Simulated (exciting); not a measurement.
# LuAs (Fm-3m) in exciting: a series of runs, part 2 of 2

exciting sodium. The steps go on from the part before.

### 3 Band structure, PBE, spin-orbit coupling, no magnetisation

Contents of input.xml:

```xml
<input>
  <title>LuAs</title>
  <structure speciespath="./" tshift="false">
    <crystal scale="1">
      <basevect>0.000000000000 5.363403201277 5.363403201277</basevect>
      <basevect>5.363403201277 0.000000000000 5.363403201277</basevect>
      <basevect>5.363403201277 5.363403201277 0.000000000000</basevect>
    </crystal>
    <species speciesfile="Lu.xml" rmt="2.3">
      <atom coord="0.500000000000 0.500000000000 0.500000000000"/>
    </species>
    <species speciesfile="As.xml" rmt="2">
      <atom coord="0.000000000000 0.000000000000 0.000000000000"/>
    </species>
  </structure>
  <groundstate do="fromscratch" ngridk="6 6 6" rgkmax="9" gmaxvr="14" lmaxapw="10" lmaxmat="10" lmaxvr="8" xctype="GGA_PBE" stype="Fermi Dirac" swidth="0.00183747" nempty="20" ValenceRelativity="iora*" epsengy="1e-05" epspot="1e-05" maxscl="60" outputlevel="normal">
    <spin spinorb="true"/>
  </groundstate>
  <properties>
    <bandstructure>
      <plot1d>
        <path steps="80">
          <point coord="0 0 0" label="G"/>
          <point coord="0.5 0 0.5" label="X"/>
          <point coord="0.5 0.25 0.75" label="W"/>
          <point coord="0.375 0.375 0.75" label="K"/>
          <point coord="0 0 0" label="G"/>
          <point coord="0.5 0.5 0.5" label="L"/>
          <point coord="0.625 0.25 0.625" label="U"/>
          <point coord="0.5 0.25 0.75" label="W"/>
          <point coord="0.5 0.5 0.5" label="L"/>
          <point coord="0.375 0.375 0.75" label="K" breakafter="true"/>
          <point coord="0.625 0.25 0.625" label="U"/>
          <point coord="0.5 0 0.5" label="X"/>
        </path>
      </plot1d>
    </bandstructure>
    <dos nwdos="300" winddos="-0.6 0.5" inttype="tetra" ngrdos="100" nsmdos="0"/>
  </properties>
</input>
```

Potentials or basis: all-electron LAPW+lo, shipped species files, valence relativity iora*.

The run is started by

```
OMP_NUM_THREADS=1 exciting_smp
```

INFO.OUT:

```text
================================================================================
EXCITING SODIUM started
[... 10 lines left out ...]

 Lattice vectors (cartesian) :
      0.0000000000      5.3634032013      5.3634032013
      5.3634032013      0.0000000000      5.3634032013
      5.3634032013      5.3634032013      0.0000000000

 Reciprocal lattice vectors (cartesian) :
     -0.5857461272      0.5857461272      0.5857461272
      0.5857461272     -0.5857461272      0.5857461272
      0.5857461272      0.5857461272     -0.5857461272

 Unit cell volume                           :     308.5683202173
 Brillouin zone volume                      :       0.8038745302

 Species :    1 (Lu)
     parameters loaded from                 :    Lu.xml
     name                                   :    lutetium
     nuclear charge                         :     -71.00000000
     electronic charge                      :      71.00000000
     atomic mass                            :  318945.32950000
     muffin-tin radius                      :       2.30000000
     # of radial points in muffin-tin       :     450

     atomic positions (lattice) :
       1 :   0.50000000  0.50000000  0.50000000

 Species :    2 (As)
     parameters loaded from                 :    As.xml
     name                                   :    arsenic
     nuclear charge                         :     -33.00000000
     electronic charge                      :      33.00000000
     atomic mass                            :  136573.72190000
     muffin-tin radius                      :       2.00000000
     # of radial points in muffin-tin       :     350

     atomic positions (lattice) :
       1 :   0.00000000  0.00000000  0.00000000

 Total number of atoms per unit cell        :       2

 Spin treatment                             :    spin-polarised
 Spin-orbit coupling is included
 Global magnetic field (cartesian) :        0.00000000   0.00000000   0.00000000
 non-collinear magnetisation

 Number of Bravais lattice symmetries       :      48
 Number of crystal symmetries               :      48

 k-point grid                               :       6    6    6
 Total number of k-points                   :      16
 k-point set is reduced with crystal symmetries

 R^MT_min * |G+k|_max (rgkmax)              :       9.00000000
 Species with R^MT_min                      :       2 (As)
 Maximum |G+k| for APW functions            :       4.50000000
 Maximum |G| for potential and density      :      14.00000000

 G-vector grid sizes                        :      36    36    36
 Total number of G-vectors                  :   14331

 Maximum angular momentum used for
     APW functions                          :      10
     computing H and O matrix elements      :      10
     potential and density                  :       8
     inner part of muffin-tin               :       2

 Total nuclear charge                       :    -104.00000000
 Total electronic charge                    :     104.00000000
 Total core charge                          :      64.00000000
 Total valence charge                       :      40.00000000

 Number of empty states                     :      20
 Total number of valence states             :      82

 Maximum Hamiltonian size                   :     565
 Maximum number of plane-waves              :     531
 Total number of local-orbitals             :      34

 Exchange-correlation type                  :      20
[... 23 lines left out ...]
+ SCF iteration number :    1                                                  +
++++++++++++++++++++++++++++++++++++++++++++++++++++++++++++++++++++++++++++++++
 Total energy                               :    -16832.27334022
 _______________________________________________________________
 Fermi energy                               :         0.28315366
 Kinetic energy                             :     18573.66342502
 Coulomb energy                             :    -35019.87359781
 Exchange energy                            :      -380.19776521
 Correlation energy                         :        -5.86540221
 No external B-field energy in total energy

 DOS at Fermi energy (states/Ha/cell)       :         1.67745756

 Electron charges :
     core                                   :        64.00000000
     core leakage                           :         0.00165310
     valence                                :        40.00000000
     interstitial                           :         5.29454482
     charge in muffin-tin spheres :
                  atom     1    Lu          :        68.07054951
                  atom     2    As          :        30.63490567
     total charge in muffin-tins            :        98.70545518
     total charge                           :       104.00000000

 Moments :
     interstitial                 :    -0.00000000     0.00000000    -0.00000000
     moment in muffin-tin spheres :
         atom     1    Lu         :    -0.00000000     0.00000000    -0.00000000
         atom     2    As         :     0.00000000    -0.00000000    -0.00000000
     total moment in muffin-tins  :     0.00000000    -0.00000000    -0.00000000
     total moment                 :     0.00000000    -0.00000000    -0.00000000

++++++++++++++++++++++++++++++++++++++++++++++++++++++++++++++++++++++++++++++++
+ SCF iteration number :    2                                                  +
++++++++++++++++++++++++++++++++++++++++++++++++++++++++++++++++++++++++++++++++
 Total energy                               :    -16843.26829481
 _______________________________________________________________
 Fermi energy                               :         0.28586008
 Kinetic energy                             :     18566.97704736
 Coulomb energy                             :    -35023.98162750
 Exchange energy                            :      -380.39377296
 Correlation energy                         :        -5.86994171
 No external B-field energy in total energy
[... 396 lines left out ...]
++++++++++++++++++++++++++++++++++++++++++++++++++++++++++++++++++++++++++++++++
+ SCF iteration number :   13                                                  +
++++++++++++++++++++++++++++++++++++++++++++++++++++++++++++++++++++++++++++++++
 Total energy                               :    -16842.36580246
 _______________________________________________________________
 Fermi energy                               :         0.29397529
 Kinetic energy                             :     18566.50870071
 Coulomb energy                             :    -35022.64221051
 Exchange energy                            :      -380.36068909
 Correlation energy                         :        -5.87160356
 No external B-field energy in total energy

 DOS at Fermi energy (states/Ha/cell)       :        13.63566486

 Electron charges :
     core                                   :        64.00000000
     core leakage                           :         0.00164989
     valence                                :        40.00000000
     interstitial                           :         5.32108067
     charge in muffin-tin spheres :
                  atom     1    Lu          :        68.25258923
                  atom     2    As          :        30.42633010
     total charge in muffin-tins            :        98.67891933
     total charge                           :       104.00000000

 Moments :
     interstitial                 :    -0.00000000     0.00000000    -0.00000000
     moment in muffin-tin spheres :
         atom     1    Lu         :    -0.00000000     0.00000000     0.00000000
         atom     2    As         :     0.00000000     0.00000000    -0.00000000
     total moment in muffin-tins  :    -0.00000000     0.00000000    -0.00000000
     total moment                 :    -0.00000000     0.00000000    -0.00000000

 RMS change in effective potential (target) :  0.482799E-09  ( 0.100000E-04)
 Absolute change in total energy   (target) :  0.855587E-06  ( 0.100000E-04)
 Charge distance                   (target) :  0.244011E-09  ( 0.100000E-04)

++++++++++++++++++++++++++++++++++++++++++++++++++++++++++++++++++++++++++++++++
| Convergency criteria checked for the last 2 iterations                       +
| Convergence targets achieved. Performing final SCF iteration                 +
++++++++++++++++++++++++++++++++++++++++++++++++++++++++++++++++++++++++++++++++
 Total energy                               :    -16842.36580244
 _______________________________________________________________
 Fermi energy                               :         0.29397529
 Kinetic energy                             :     18566.50870072
 Coulomb energy                             :    -35022.64221052
 Exchange energy                            :      -380.36068909
 Correlation energy                         :        -5.87160356
 No external B-field energy in total energy

 DOS at Fermi energy (states/Ha/cell)       :        13.63566475

 Electron charges :
     core                                   :        64.00000000
     core leakage                           :         0.00164989
     valence                                :        40.00000000
     interstitial                           :         5.32108067
     charge in muffin-tin spheres :
                  atom     1    Lu          :        68.25258923
                  atom     2    As          :        30.42633010
     total charge in muffin-tins            :        98.67891933
     total charge                           :       104.00000000

 Moments :
     interstitial                 :    -0.00000000     0.00000000     0.00000000
     moment in muffin-tin spheres :
         atom     1    Lu         :    -0.00000000     0.00000000    -0.00000000
         atom     2    As         :     0.00000000     0.00000000    -0.00000000
     total moment in muffin-tins  :     0.00000000     0.00000000    -0.00000000
     total moment                 :     0.00000000     0.00000000     0.00000000

++++++++++++++++++++++++++++++++++++++++++++++++++++++++++++++++++++++++++++++++
[... 12 lines left out ...]
| EXCITING SODIUM stopped                                                      =
================================================================================
```

Wall time 3.2 min (1 thread of Arm Neoverse V2, shared host); peak memory 0.22 GiB.

What came out:

| Quantity | Value |
| --- | --- |
| Band gap on the k mesh | none (metal or under the smearing width) |
| All electrons inside the program's atomic spheres | Lu 68.25; As 30.43 (radii Lu 2.3, As 2.0 bohr) |

Levels at the corners of the path, in eV from the Fermi level:
| point | band 36 | band 37 | band 38 | band 39 | band 40 | band 41 | band 42 | band 43 | band 44 | band 45 |
| --- | --- | --- | --- | --- | --- | --- | --- | --- | --- | --- |
| Γ | 0.50 | 0.94 | 0.94 | 0.94 | 0.94 | 1.60 | 1.60 | 1.60 | 1.60 | 1.79 |
| X | -3.11 | -0.88 | -0.88 | -0.50 | -0.50 | -0.35 | -0.35 | 3.03 | 3.03 | 3.73 |
| W | -2.69 | -2.59 | -2.59 | -2.47 | -2.47 | 3.11 | 3.11 | 3.25 | 3.25 | 3.54 |
| K | -3.04 | -2.87 | -2.87 | -1.38 | -1.38 | 1.44 | 1.44 | 4.38 | 4.38 | 4.64 |
| Γ | 0.50 | 0.94 | 0.94 | 0.94 | 0.94 | 1.60 | 1.60 | 1.60 | 1.60 | 1.79 |
| L | -4.08 | -1.99 | -1.99 | -1.91 | -1.91 | 3.92 | 3.92 | 4.19 | 4.19 | 4.32 |
| U | -3.04 | -2.87 | -2.87 | -1.38 | -1.38 | 1.44 | 1.44 | 4.38 | 4.38 | 4.64 |
| W | -2.69 | -2.59 | -2.59 | -2.47 | -2.47 | 3.11 | 3.11 | 3.25 | 3.25 | 3.54 |
| L | -4.08 | -1.99 | -1.99 | -1.91 | -1.91 | 3.92 | 3.92 | 4.19 | 4.19 | 4.32 |
| K | -3.04 | -2.87 | -2.87 | -1.38 | -1.38 | 1.44 | 1.44 | 4.38 | 4.38 | 4.64 |
| U | -3.04 | -2.87 | -2.87 | -1.38 | -1.38 | 1.44 | 1.44 | 4.38 | 4.38 | 4.64 |
| X | -3.11 | -0.88 | -0.88 | -0.50 | -0.50 | -0.35 | -0.35 | 3.03 | 3.03 | 3.73 |

States per cell in windows of 0.5 eV (zero at the Fermi level; states under -8 eV left out):
```
from (eV)  total
     -8.0   0.00
     -7.5   0.00
     -7.0   0.00
     -6.5   0.00
     -6.0  18.05
     -5.5   0.00
     -5.0   0.10
     -4.5   8.31
     -4.0   0.78
     -3.5   0.70
     -3.0   0.24
     -2.5   1.05
     -2.0   1.63
     -1.5   0.76
     -1.0   0.40
     -0.5   0.14
      0.0   0.11
      0.5   0.15
      1.0   0.23
      1.5   0.39
      2.0   0.56
      2.5   0.69
      3.0   0.92
      3.5   1.44
      4.0   1.72
      4.5   0.84
      5.0   1.32
      5.5   1.00
      6.0   0.77
      6.5   0.42
      7.0   0.71
      7.5   0.55
```

Caveat: total energies with spin-orbit coupling aren't reliable in this program, so none is listed and the log's shouldn't be used; the tetrahedron DOS on this energy grid can lose part of the weight of narrow d or f bands.
